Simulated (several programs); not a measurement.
# Zn3CdS4 (P-43m) from semi-empirical methods to plane-wave DFT

Zn3CdS4 (P-43m) from a database of computed structures, relaxed with r2SCAN in the unnamed code, was computed with several methods. The symmetry is P-43m (No. 215, cubic); a = 5.511 Å in the conventional setting, 20.92 Å³ an atom. Around Zn lie 4 S at 2.35 Å; around Cd lie 4 S at 2.51 Å; around S lie 3 Zn at 2.35 Å and 1 Cd at 2.51 Å. (Simulation; spin polarisation is off.)

```xyz
8
Lattice="5.5110 0.0000 0.0000 0.0000 5.5110 0.0000 0.0000 0.0000 5.5110" Properties=species:S:1:pos:R:3 pbc="T T T"
Zn    0.0000    2.7555    2.7555
Zn    2.7555    0.0000    2.7555
Zn    2.7555    2.7555    0.0000
Cd    0.0000    0.0000    0.0000
S     1.4469    1.4469    1.4469
S     4.0640    4.0640    1.4469
S     1.4469    4.0640    4.0640
S     4.0640    1.4469    4.0640
```

Gaps and times are for a single point on this cell; volume and bulk modulus come from each method's own relaxation or energy curve at fixed shape, which is too stiff where a cell has free coordinates or axes. Times are rough, from shared hosts (Arm Neoverse V2), and each method has its own mesh and cell size. A dagger marks a closed or tiny gap in a crystal that DFT finds insulating: a failure of the method or a wrong SCF state. A double dagger marks a value from a curve with shape and coordinates held. PM6 (MOPAC), PM7 (MOPAC), GFN1-xTB (tblite), GFN2-xTB (tblite) treat a cluster of cells at its zone centre, which samples few k points: where these miss a band edge, the gap comes out too large for that reason alone. Gaps from k meshes are read at a limited set of points (mesh, symmetry points, PBE's band edges), so each method's own least gap may be somewhat smaller. Force fields have no electrons; where one was fitted to this phase, its volume and modulus reflect the fit. xTB and the PM methods were fitted mostly to molecules, and can miss a solid's gap by electronvolts. Minimal bases can be far off for gaps. Times of the plane-wave rungs are withheld (a dash), since they come from other jobs, hosts and meshes; the meshes of hybrids and Hartree-Fock don't converge their gaps to the digits shown. GLLB-SC's gap includes the derivative discontinuity. d marks a direct gap, i an indirect one (no mark: not told apart), a dash a value that wasn't computed or didn't pass its checks.

```
                          method              kind  gap (eV)  own volume (Å³/atom)  bulk modulus (GPa)  atoms computed  processor time
        CdTeZnSeHgS0.sw (LAMMPS)       force field         –                 21.08                 92‡               8               –
light PBE (260 eV, its own mesh)  light plane-wave    1.83 d                     –                   –               8           2.1 s
               GFN1-xTB (tblite)     tight binding     0.00†                     –                   –         cluster               –
               GFN2-xTB (tblite)     tight binding      0.92                22.09‡                 45‡         cluster               –
                     PM7 (MOPAC)    semi-empirical      4.33                     –                   –         cluster               –
                  PBE/SZV (CP2K)       small basis    1.71 d                     –                   –               8               –
                             PBE         semilocal    1.78 d                 21.52                 65‡               8               –
                          r2SCAN         semilocal    2.30 d                 20.92                 73‡               8               –
                 PBE/DZVP (CP2K)       small basis    1.76 d                     –                   –               8               –
                     PM6 (MOPAC)    semi-empirical      2.77                     –                   –         cluster               –
                  GLLB-SC (GPAW)   model potential      3.17                     –                   –               8               –
                         PBE+SOC         semilocal    1.76 d                     –                   –               8               –
                           HSE06            hybrid    2.94 d                     –                   –               8               –
                            PBE0            hybrid    3.59 d                     –                   –               8               –
```

Against HSE06 (2.94 eV) and with closed or daggered gaps left aside, the nearest gap at the points sampled is that of PM6 (MOPAC) (-0.17 eV) and the farthest that of GFN2-xTB (tblite) (-2.02 eV). HSE06 is only a yardstick of convenience, and nearness to it can be luck.

Volumes against r2SCAN's: CdTeZnSeHgS0.sw (LAMMPS) +0.7 %, PBE +2.9 %.

Only the rows marked +SOC include spin-orbit coupling.
